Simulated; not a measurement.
**TiRh: band structure with r2SCAN**

Crystal: TiRh.

```
Rh Ti
1.0
     3.11520    0.00000    0.00000
     0.00000    3.11520    0.00000
     0.00000    0.00000    3.11520
Rh Ti
1 1
Direct
  0.00000 0.00000 0.00000
  0.50000 0.50000 0.50000
```

The cell comes from a database or a generator and needn't be the stable form of this composition.

```yaml
Program: an electronic-structure code
Task: band structure
Functional: r2SCAN
Potentials_or_basis: built-in PAW
Cutoff: "500 eV (not typed: the program's choice for these potentials)"
k_mesh: 7 × 7 × 7
Occupations: fermi-dirac, width 0.05 eV
Spin: spin-orbit coupling, no magnetisation
Path: "[[\"G\", \"X\", \"M\", \"G\", \"R\", \"X\"], [\"M\", \"R\"]]"
Points_for_each_segment_of_the_path: 14
```

| Property | Result |
| --- | --- |
| Pressure | -4.8 GPa |
| Band gap on the k mesh | none (metal or under the smearing width) |

Levels at the corners of the path, in eV from the Fermi level:
```
point  band 26  band 27  band 28  band 29  band 30  band 31  band 32  band 33  band 34  band 35
    Γ    -2.63    -2.42    -2.42     0.81     0.81     0.81     0.81     2.44     2.44     2.44
    X    -2.84    -1.91    -1.91    -1.15    -1.15     0.26     0.26     0.32     0.32     0.44
    M    -0.96    -0.09    -0.09     0.39     0.39     0.59     0.59     1.21     1.21     2.43
    Γ    -2.63    -2.42    -2.42     0.81     0.81     0.81     0.81     2.44     2.44     2.44
    R    -1.87    -1.87    -1.87    -0.89    -0.89    -0.89    -0.89     2.50     2.50     2.50
    X    -2.84    -1.91    -1.91    -1.15    -1.15     0.26     0.26     0.32     0.32     0.44
    M    -0.96    -0.09    -0.09     0.39     0.39     0.59     0.59     1.21     1.21     2.43
    R    -1.87    -1.87    -1.87    -0.89    -0.89    -0.89    -0.89     2.50     2.50     2.50
```

Wall time 27 s on 2 threads of Arm Neoverse V1, on a shared host, peak memory 0.53 GiB.

Caveat: the PAW data sets come from PBE, with cores solved anew for the run's functional, which leaves a small shift of forces and pressure.
